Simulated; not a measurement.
# TaW: reference runs

Reference runs on TaW: the cell as given.

All numbers are computed with an electronic-structure code; they aren't measurements. Logs are shortened: lines on timing, memory, paths and dates and some standing lists are left out, and cuts for length are marked.

**1. The cell of the first run**

The cell holds a slab with vacuum, 6 atoms: a = 2.816 Å, b = 2.816 Å, c = 26.303 Å, α = 90.00°, β = 90.00°, γ = 110.04°.

**2. Single point, PBE (the (0 0 1) slab of TaW, cut from the database cell, not relaxed)**

Contents of input.yaml:

```yaml
crystal:
  lattice:
    - [2.8156310853, 0.0, 0.0]
    - [-0.9649541523, 2.6451166123, 0.0]
    - [0.0, 0.0, 26.303496025]
  atoms:
    - { symbol: W, position: [0.5, 0.5, 0.2851332003] }
    - { symbol: Ta, position: [0.0, 0.0, 0.3710799202] }
    - { symbol: W, position: [0.5, 0.5, 0.4570266401] }
    - { symbol: Ta, position: [0.0, 0.0, 0.5429733599] }
    - { symbol: W, position: [0.5, 0.5, 0.6289200798] }
    - { symbol: Ta, position: [0.0, 0.0, 0.7148667997] }
hamiltonian:
  xc: pbe
  pseudopotentials: { kind: paw }
kpoints:
  mp_grid: { grid: [10, 10, 1] }
scf:
  occupations: { method: fermi_dirac, width: 0.05 }
output:
  forces: true
  eigenvalues: true
efield:
  axis: 3
  dipole_correction: true
  ramp_width: 0.04
```

Potentials or basis: built-in PAW.

On the command line:

```console
$ dft run input.yaml --threads 4 --pin off --max-ram 11264MiB --backend cpu --events-out ev --progress --plain --runs-dir out
```

Standard output:

```text
Warning: RAYON_NUM_THREADS=4 ignored (pool sized by the plan → 4); use --threads N
Engine: dft, aarch64-unknown-linux-gnu
Pseudopotentials: kind: paw
Pseudopotential: W, paw, valence charge 14, recommended cutoff 420 eV (normal), W.paw
Pseudopotential: Ta, paw, valence charge 13, recommended cutoff 420 eV (normal), Ta.paw
Functional definition: PBE
  parameter kappa = 0.804
  parameter beta = 0.06672455060314922
  exchange = pbe_x(kappa = kappa, mu = beta*pi^2/3)
  correlation = pbe_c(beta = beta)
Crystal: 6 atoms, lattice volume = 195.900 Å³
Basis set: ecut = 420 eV, 3833 PW (Γ), exchange–correlation on 40×40×360 points (8 copies of the dense FFT grid, shifted against one another)
Bands: 49, of which v1, the nominal top of the filled ones, is band 41 counted from 1 (40 counted from 0)
Symmetry: 4 space group operations
Space group: Cmm2 (ITA 35), of the structure as read, at distance tolerance 5.8e-5 Å
k-points: 31 of 100
Non-local potential: W, projectors of the file, l = 0: 3, l = 1: 2, l = 2: 2, l = 3: 1
Non-local potential: Ta, projectors of the file, l = 0: 3, l = 1: 2, l = 2: 2, l = 3: 1
PAW form: soft (Blöchl's): semilocal exchange-correlation on the pseudo side does not see the compensation charge
PAW one-centre angular grid: W, 590 points (default); XC on 64 Gauss nodes
PAW one-centre angular grid: Ta, 590 points (default); XC on 64 Gauss nodes
Initial density: superposition of atomic densities (neutral atoms: chi_scale 0, normalization atom), corrected by the library's trained network
Initial wavefunctions: pseudopotential atomic-orbital guess
Functional: x = pbe(κ = 0.804, μ = 0.2195149727645171), c = pbe(β = 0.06672455060314922)
SCF iter   1: F=—  HF=-60949.075477 eV  |F-HF|=—  |Δ(HF+E_count)|=         —  Δρ=1.03e-2  dr2=6.76e0  ethr=1.77e-3  p=0.007 e·Å  D=6.52e-3 V/Å  ΔV_dip=-0.17 eV  dr2_dipole=4.66e-1  V_vac-E_F(+/−)=5.13/5.30 eV  ⟨swp⟩=9.4  Hψ=7341  notcnv=0  defer=5
efield: sawtooth ramp at fractional position 0.9800 (placed from the atoms, in the widest stretch of the axis that holds none; the zero of the levels goes with the place), width 0.0400; the density the first Hamiltonian is built on has a dipole p = 0.007 e·Å; the dipole correction subtracts the counter field D = 6.52e-3 V/Å, which shifts the + side's vacuum level by -0.17 eV against the − side's; the planar-averaged density in the ramp window peaks in size at 9.2e-5 e/Å³
preconditioner: auto → LDOS  [metal: Δε(μ)=0.006 eV  Ē_g=4.429 eV  σ=0.050 eV  W_gap=0.03  n_scr=18 (ndim 8)  ℏωp=15.2 eV  f_vac=0.421  D(μ)=4.78/eV (n_scr^D=16)  β→1.0]
SCF iter   2: F=—  HF=-60948.962739 eV  |F-HF|=—  |Δ(HF+E_count)|=   1.13e-1  Δρ=6.35e-3  dr2=1.40e0  ethr=1.77e-3  p=-0.003 e·Å  D=-2.51e-3 V/Å  ΔV_dip=0.07 eV  dr2_dipole=3.89e-1  V_vac-E_F(+/−)=4.74/4.67 eV  ⟨swp⟩=3.4  Hψ=2143  notcnv=0  defer=27
SCF iter   3: F=—  HF=-60948.928465 eV  |F-HF|=—  |Δ(HF+E_count)|=   3.43e-2  Δρ=9.26e-4  dr2=3.75e-2  ethr=1.73e-3  p=0.004 e·Å  D=3.54e-3 V/Å  ΔV_dip=-0.09 eV  dr2_dipole=2.32e-4  V_vac-E_F(+/−)=4.78/4.87 eV  ⟨swp⟩=1.8  Hψ=1595  notcnv=0  defer=27
SCF iter   4: F=—  HF=-60948.928147 eV  |F-HF|=—  |Δ(HF+E_count)|=   3.18e-4  Δρ=2.87e-4  dr2=1.47e-3  ethr=4.62e-5  p=0.003 e·Å  D=2.83e-3 V/Å  ΔV_dip=-0.07 eV  dr2_dipole=3.81e-4  V_vac-E_F(+/−)=4.76/4.84 eV  ⟨swp⟩=2.0  Hψ=2001  notcnv=0  defer=32
SCF iter   5: F=—  HF=-60948.928100 eV  |F-HF|=—  |Δ(HF+E_count)|=   4.73e-5  Δρ=6.52e-5  dr2=8.31e-5  ethr=1.82e-6  p=0.003 e·Å  D=2.98e-3 V/Å  ΔV_dip=-0.08 eV  dr2_dipole=2.95e-5  V_vac-E_F(+/−)=4.75/4.83 eV  ⟨swp⟩=2.0  Hψ=1789  notcnv=0  defer=32
SCF iter   6: F=—  HF=-60948.928171 eV  |F-HF|=—  |Δ(HF+E_count)|=   7.09e-5  Δρ=2.08e-5  dr2=4.56e-6  ethr=1.03e-7  p=0.003 e·Å  D=2.98e-3 V/Å  ΔV_dip=-0.08 eV  dr2_dipole=4.78e-7  V_vac-E_F(+/−)=4.75/4.83 eV  ⟨swp⟩=2.2  Hψ=1916  notcnv=0  defer=32
SCF iter   7: F=—  HF=-60948.928171 eV  |F-HF|=—  |Δ(HF+E_count)|=   1.44e-7  Δρ=6.89e-6  dr2=5.99e-7  ethr=5.63e-9  p=0.003 e·Å  D=3.00e-3 V/Å  ΔV_dip=-0.08 eV  dr2_dipole=4.47e-7  V_vac-E_F(+/−)=4.75/4.83 eV  ⟨swp⟩=2.4  Hψ=2220  notcnv=0  defer=32
SCF iter   8: F=-60948.928171 eV  HF=-60948.928171 eV  |F-HF|=8.25e-9  |Δ(HF+E_count)|=   1.38e-7  Δρ=2.62e-6  dr2=3.50e-8  ethr=1.23e-10  p=0.003 e·Å  D=2.99e-3 V/Å  ΔV_dip=-0.08 eV  dr2_dipole=1.07e-8  V_vac-E_F(+/−)=4.75/4.83 eV  ⟨swp⟩=15.3  Hψ=7756  notcnv=0
SCF 1 converged in 8 iterations: F = -60948.928171 eV  dr2 = 3.50e-8
SCF converged after 8 iterations
Free energy (F): -60948.928171 eV
Harris-Foulkes:  -60948.928171 eV  (|F-HF|=8.25e-9)
Internal energy: -60948.883491 eV  (E = F + TS)
E sigma→0 (E₀):  -60948.905831 eV
Entropy (-TS):   -0.044680 eV (-7.447 meV/atom)
Fermi energy:    8.317259 eV
Dipole field:    D = 0.002853 V/Å  (p = 0.003089 e·Å, saw-weighted, corrected)
Work function:   Φ+ = 4.7528 eV   Φ− = 4.8279 eV
Levels:          The Fermi level and band energies are counted from a zero that moves with the ramp; work functions are not
--- Per-component energies (eV) ---
  E_band       = -1532.241944
  E_kinetic    = 2440.085605
  E_local      = -86900.295209  (includes V_loc(G=0)·N_el)
  E_nonlocal   = 49.172985
  E_hartree    = 42457.851954
  E_xc         = -1451.825299
  E_vxc        = -1322.757401  (∫ρ·V_xc dr)
  E_paw        = -50877.679259  (= ΣΔE_a)
  E_vpaw       = -714.157578  (= ΣTr[D̂ρ^β])
  E_aug_tail   = 0.000267  (compensation charges beyond the density's cutoff)
  E_efield     = 0.000004  (sawtooth field / dipole correction)
  E_vefield    = 0.009683  (∫n·V_field dr)
  E_ewald      = 33333.805460
  E_smearing   = -0.044680  (= −TS)
  E_closure    = 0.000000  (closes the sum)
  Σ components = -60948.928171   (vs F -60948.928171, Δ=0.00e0)
--- Forces (eV/Å), atoms counted from 1 ---
  atom   1  W     -0.00000000    -0.00000000     0.39015253
  atom   2  Ta     0.00000000     0.00000000    -0.58936450
  atom   3  W     -0.00000000    -0.00000000     0.11941480
  atom   4  Ta     0.00000000     0.00000000    -0.11601284
  atom   5  W     -0.00000000    -0.00000000     0.44424715
  atom   6  Ta     0.00000000     0.00000000    -0.24840716
  max |Σ_I F_I| component: 3.00e-5 eV/Å
--- Band table (eV; the first three rows and the last of 31) ---
  k-point 0: bands = ["-65.3482", "-65.1242", "-65.0153", "-59.1144", "-58.7779", "-58.6229", "-29.7220", "-29.4509", "-29.3450", "-29.2369", "-29.0878", "-29.0376", "-28.9840", "-28.9205", "-28.8053", "-25.7767", "-25.3691", "-25.2142", "-25.1815", "-24.9745", "-24.9309", "-24.7743", "-24.7327", "-24.5706", "0.1182", "0.7815", "1.8015", "2.8033", "3.2422", "3.3429", "6.1128", "6.3187", "6.6600", "7.3474", "7.6985", "7.7807", "7.9602", "8.0770", "8.3068", "8.3304", "8.3982", "8.5113", "8.8421", "9.0581", "9.6056", "10.1200", "10.3749", "10.6058", "10.9849"]
  k-point 1: bands = ["-65.3437", "-65.1196", "-65.0106", "-59.1077", "-58.7711", "-58.6160", "-29.7128", "-29.4394", "-29.3364", "-29.2773", "-29.1323", "-29.0725", "-29.0281", "-28.9547", "-28.8399", "-25.7653", "-25.3566", "-25.2423", "-25.2040", "-25.0197", "-24.9899", "-24.8334", "-24.7780", "-24.6162", "0.4542", "1.0981", "2.1044", "3.1237", "3.5813", "3.6766", "6.1683", "6.3543", "6.6815", "7.1804", "7.5861", "7.6423", "7.7189", "7.9245", "8.0500", "8.1757", "8.3987", "8.6143", "8.6693", "9.0724", "9.4397", "10.2407", "10.3220", "10.6639", "10.9139"]
  k-point 2: bands = ["-65.3318", "-65.1074", "-64.9985", "-59.0901", "-58.7531", "-58.5980", "-29.6889", "-29.4263", "-29.4100", "-29.3138", "-29.2896", "-29.1861", "-29.1200", "-28.9963", "-28.8838", "-25.7365", "-25.4533", "-25.3258", "-25.2153", "-25.1766", "-25.0707", "-25.0491", "-24.8272", "-24.6667", "1.3696", "1.9232", "2.8314", "3.8350", "4.3780", "4.5055", "6.2256", "6.3335", "6.6700", "6.8410", "7.1172", "7.1953", "7.4394", "7.5716", "7.6263", "7.7402", "7.9025", "8.1446", "9.3068", "9.3907", "10.1722", "10.3472", "10.5067", "10.7891", "10.8553"]
  k-point 30: bands = ["-65.2661", "-65.0405", "-64.9315", "-58.9930", "-58.6542", "-58.4992", "-29.8877", "-29.7857", "-29.6709", "-29.5797", "-29.5684", "-29.4372", "-29.3333", "-29.2744", "-29.1753", "-26.1177", "-25.8922", "-25.7302", "-25.6380", "-25.5859", "-25.3938", "-25.2370", "-25.1745", "-25.0322", "3.4821", "3.9487", "3.9806", "4.0334", "4.3799", "4.4947", "4.5791", "4.9812", "5.4188", "6.2515", "6.6933", "6.9543", "8.1371", "8.1532", "9.2952", "9.9746", "10.0246", "10.1447", "10.3913", "10.4544", "11.2510", "11.7364", "11.8605", "13.5058", "13.7699"]
```

It took 7 s on 4 threads of Arm Neoverse V1, shared host; peak memory 0.59 GiB.

What came out:

| Item | Value |
| --- | --- |
| Free energy | -60948.9282 eV |
| Largest force | 0.589 eV/Å |
| Band gap on the k mesh | none (metal or under the smearing width) |
| Work function of the upper face | 4.75 eV |
| Work function of the lower face | 4.83 eV |
| Dipole across the slab | 0.003 e·Å |

Forces in eV/Å, atoms in the order of the input:
```
W    0.000  0.000  0.390
Ta   0.000  0.000 -0.589
W    0.000  0.000  0.119
Ta   0.000  0.000 -0.116
W    0.000  0.000  0.444
Ta   0.000  0.000 -0.248
```
